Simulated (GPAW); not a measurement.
## FeI2: band structure with LDA

The system is FeI2.

```xyz
3
Lattice="4.0400 0.0000 0.0000 -2.0200 3.4987 0.0000 0.0000 0.0000 6.7500" Properties=species:S:1:pos:R:3 pbc="T T T"
I     2.0200    1.1662    5.0625
I     0.0000    2.3325    1.6875
Fe    0.0000    0.0000    0.0000
```

| Property | Result |
| --- | --- |
| Program | GPAW 26.7.0 |
| Task | band structure |
| Functional | LDA |
| Potentials or basis | the program's PAW data sets (release 1.2.1) made for this functional |
| Cutoff | 600 eV |
| Basis | pw |
| k mesh | 5 × 5 × 3 |
| Occupations | fermi-dirac, width 0.05 eV |
| Spin | collinear spin, ferromagnetic start, spin-orbit coupling |
| Starting moments | [0.0, 0.0, 3.0] μB |
| Maxiter | 150 |
| Band path | GMKGALHA,LM,KH |
| Band points | 80 |
| spin axis theta (degrees) | 54.7 |
| spin axis phi (degrees) | 45 |
| Soc after scf | second variation |

```yaml
Pressure: -5.2 GPa
Largest_force: 0.862 eV/Å
Band_gap_along_the_path: none (metal or under the smearing width)
Net_moment: 4.00 μB per cell
Site_moments: I +0.14; Fe +3.28 μB
```

Forces on the atoms (eV/Å):
```
I    0.000  0.000  0.862
I    0.000  0.000 -0.862
Fe   0.000  0.000  0.000
```

Stress tensor (GPa, compression positive):
```
-5.15  0.00  0.00
 0.00 -5.15  0.00
 0.00  0.00 -5.34
```

Levels at the corners of the path, in eV from the Fermi level:
| point | band 20 | band 21 | band 22 | band 23 | band 24 | band 25 |
| --- | --- | --- | --- | --- | --- | --- |
| Γ | -0.55 | -0.33 | -0.17 | -0.17 | -0.03 | 1.06 |
| M | -1.23 | -0.46 | -0.33 | 0.12 | 0.23 | 0.97 |
| K | -1.60 | -1.54 | 0.07 | 0.17 | 0.23 | 0.75 |
| Γ | -0.55 | -0.33 | -0.17 | -0.17 | -0.03 | 1.06 |
| A | -0.56 | -0.19 | -0.17 | -0.14 | 0.04 | 1.19 |
| L | -1.13 | -0.63 | -0.36 | 0.12 | 0.23 | 0.97 |
| H | -0.86 | -0.73 | 0.07 | 0.10 | 0.15 | 1.09 |
| A | -0.56 | -0.19 | -0.17 | -0.14 | 0.04 | 1.19 |
| L | -1.13 | -0.63 | -0.36 | 0.12 | 0.23 | 0.97 |
| M | -1.23 | -0.46 | -0.33 | 0.12 | 0.23 | 0.97 |
| K | -1.60 | -1.54 | 0.07 | 0.17 | 0.23 | 0.75 |
| H | -0.86 | -0.73 | 0.07 | 0.10 | 0.15 | 1.09 |

It took 2.5 min on 1 thread of INTEL(R) XEON(R) PLATINUM 8581C CPU @ 2.30GHz (Emerald Rapids), on a shared host, peak memory 0.67 GiB.

Caveat: the k mesh is coarse; spin-orbit coupling was added after a scalar SCF, so levels and gaps hold it while energy, forces, pressure and moments don't; this program's spin-orbit splittings come out too wide for heavy elements; the cell's inner coordinates are idealised or old, which leaves forces on the atoms; semilocal functionals often make such compounds metallic where correlation or magnetic order opens a gap, which also shifts bond lengths.
